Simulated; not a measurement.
Clean, relaxed (100) surface of Si, space group Fd-3m (No. 227) (top face towards +c; atoms held fixed, by place in the list: 1, 2, 3):

```xyz
6
Lattice="3.8417 0.0000 0.0000 0.0000 3.8417 0.0000 0.0000 0.0000 23.7913" Properties=species:S:1:pos:R:3 pbc="T T T"
Si    0.0000    1.9209    8.5000
Si    0.0000    0.0000    9.8583
Si    1.9209    0.0000   11.2165
Si    1.9209    1.9209   12.5668
Si    0.0000    1.9209   13.9273
Si    0.0000    0.0000   15.2590
```

Method: DFT PBEsol, scalar-relativistic, plane waves, PAW. Settings: cutoff 420 eV, Γ-centred mesh 8×8×1 on the computed 6-atom cell, Gaussian smearing of 0.05 eV; no spin polarisation. A dipole correction removes the field between periodic images along c.

With the adsorbate the run is spin-polarised, so any moments that the slab's own atoms take up count into E_ads.

O$_{2}$ is adsorbed on the top face, one adsorbate per 14.8 Å², and relaxed from 3 starting sites (fractions of a and b). The adsorption energy is E(slab + adsorbate) − E(slab) − E(free adsorbate, spin-polarised where open-shell). Heights count from the highest slab atom after relaxation. Δφ is the top face's. Δp counts per cell along +c. Bonded neighbours lie within 1.25 times the sum of covalent radii (1.35 for H) and, on that scale, within 12 % of the closest. With the adsorbate the cell is lengthened along c to keep the vacuum.

```json
{"start": "top (Si) at (0.00, 0.00)", "ends at": "(0.69, 0.07), 1 bonded neighbour (Si)", "E_ads (eV)": "-4.07", "height (Å)": "1.14", "shortest contact": "O–Si 1.69 Å", "Δφ (eV)": "+0.94", "Δp (e·Å)": "-0.067", "whole?": "yes"}
{"start": "hollow (Si-Si) at (0.50, 0.50)", "ends at": "(0.60, 0.15), 1 bonded neighbour (Si)", "E_ads (eV)": "-4.07", "height (Å)": "0.53", "shortest contact": "O–Si 1.69 Å", "Δφ (eV)": "+0.94", "Δp (e·Å)": "-0.067", "whole?": "yes"}
{"start": "bridge (Si-Si) at (0.50, 0.00)", "ends at": "(0.60, 0.15), 1 bonded neighbour (Si)", "E_ads (eV)": "-4.07", "height (Å)": "0.53", "shortest contact": "O–Si 1.69 Å", "Δφ (eV)": "+0.94", "Δp (e·Å)": "-0.067", "whole?": "yes"}
```

Among the sites tried, the lowest end comes from the bridge (Si-Si) at (0.50, 0.00) start; the top (Si) at (0.00, 0.00) and the hollow (Si-Si) at (0.50, 0.50) starts ended within 0.02 eV of it, though not always at the same place; other sites may lie lower.

Each end is the local minimum or symmetric point that its start leads to. The slab is only 6.8 Å thick, so the energies aren't converged with thickness.

For at least one of the starts the bottom face's work function also shifts by over 0.1 eV: the slab is too thin to screen the adsorbate, so the work functions aren't converged with thickness.

Wall-clock times, where recorded: PBEsol cell relaxation (2 atoms), 5 s on one thread; PBEsol relaxation (5 runs, 2 to 8 atoms), 1.8 to 23 min each on 1 to 2 threads. They ran on various AMD EPYC, Arm Neoverse and Intel Xeon processors (where recorded). Launch command of the longest: `dft run input.yaml --threads 2 --pin off --max-ram 5120MiB --backend cpu --events-out ev --progress --plain --runs-dir out`. The times give a sense of scale, and aren't a controlled comparison. Some hosts were shared, so the times are rough. The program was a development build.
